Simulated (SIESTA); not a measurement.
Crystal: BaC2.

```xyz
3
Lattice="-2.2035 2.2035 3.6345 2.2035 -2.2035 3.6345 2.2035 2.2035 -3.6345" Properties=species:S:1:pos:R:3 pbc="T T T"
Ba    0.0000    0.0000    0.0000
C     0.0000    0.0000    3.0020
C     0.0000    0.0000    4.2670
```

The cell comes from a database or a generator and needn't be the stable form of this composition.

Base run:

```yaml
Program: SIESTA 5.4.2
Functional: vdW-DF-cx
Potentials_or_basis: PseudoDojo 0.4 standard (PBE files)
Basis: DZP (energy shift 0.003 Ry; two zetas on semicore shells; d shell added on Ba)
Grid_cutoff: 500 Ry
Energy_shift: 0.003 Ry
k_mesh: 9 × 9 × 9
Occupations: fermi-dirac, width 0.05 eV
Spin: no spin polarisation
```

Its results: band gap on the k mesh 1.66 eV, indirect (least direct gap 2.39 eV); pressure 1.5 GPa; largest force 2.868 eV/Å.

Problem. The run is repeated on the same cell with these changes: functional from vdW-DF-cx to BLYP. What comes out?

Solution. Band gap on the k mesh 1.82 eV, indirect (least direct gap 2.54 eV); pressure 4.6 GPa; largest force 2.535 eV/Å.

Caveats: this set's barium file shifts pressures by up to 1 GPa against other sets; the potentials were made for another functional, which shifts forces and pressure; spin-orbit coupling is left out, which moves the levels of the heavy elements; the basis of atomic orbitals isn't converged, which shifts pressures, moduli and gaps.

A k mesh can miss the band edges.

Wall-clock times with 3 atoms in the input: BLYP band structure, 1.7 min; vdW-DF-cx band structure, 2.7 min. They ran on one thread of Intel Xeon at 2.5 GHz (Skylake/Cascade Lake). Launch command: `siesta BaC2.fdf > BaC2.out 2>&1`. Each time covers all that its run computed. The hosts were shared with other jobs.
